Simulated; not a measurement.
Runs of the program on LaS. It takes space group Fm-3m (No. 225, cubic). The conventional cell has a = 5.854 Å, b = 5.854 Å, c = 5.854 Å, α = 90.00°, β = 90.00°, γ = 90.00°. La (site symmetry m-3m) has 6 S at 2.93 Å as nearest neighbours. Around S (site symmetry m-3m) lie 6 La at 2.93 Å.

```tsv
task	level	cell	k mesh	q mesh	points for each segment of the path	atoms under strain	gap on the mesh (eV)	pressure (GPa)	relaxed volume (Å³/atom)
phonons	PBEsol	as given	6 × 6 × 6	2 × 2 × 2	8	-	none	-	-
relaxation of cell and atoms	RPBE+D3(BJ)	relaxed	8 × 8 × 8	-	-	-	-	0.0	20.32
elastic constants	PBEsol	as given	6 × 6 × 6	-	-	relaxed	none	-2.2	-
relaxation of cell and atoms	PBEsol+D4	relaxed	8 × 8 × 8	-	-	-	-	0.0	24.06
relaxation of cell and atoms	PBEsol+D3(BJ)	relaxed	8 × 8 × 8	-	-	-	-	0.0	(a)
```

Alike in all rows: potentials or basis built-in PAW; no spin polarisation; cutoff (eV) 420; smearing fermi-dirac 0.05 eV.

**Question.** Fill in the values left out.

**Answer.** (a) 23.66.

Caveats: the PAW data sets come from PBE, with cores solved anew for the run's functional, which leaves a small shift of forces and pressure; the plane-wave basis is chosen anew once the cell has moved, so the energies of steps on either side of that aren't comparable (some runs); the volume moved by over 15 % (some runs); the volume moved by -19 % from the deposited cell, more than functionals usually miss (some runs); elastic constants of metals need much finer meshes, so these are rough (some runs).

A k mesh can miss the band edges, and the runs leave out spin-orbit coupling on La.

A gap of «none» marks a metal or a gap under the smearing width.

Runs at the PBE level aren't shown here.

Wall time of the runs: PBEsol elastic-constant run (2 atoms), 4.6 s; PBEsol+D4 cell relaxation (2 atoms), 5.7 s; PBEsol+D3(BJ) cell relaxation (2 atoms), 6.3 s; RPBE+D3(BJ) cell relaxation (2 atoms), 6.3 s; PBEsol phonon run, 16 s. They ran on 2 threads of Arm Neoverse N1 or Arm Neoverse V1. The times give a sense of scale, and aren't a controlled comparison. The hosts were shared with other jobs. The program was a development build.
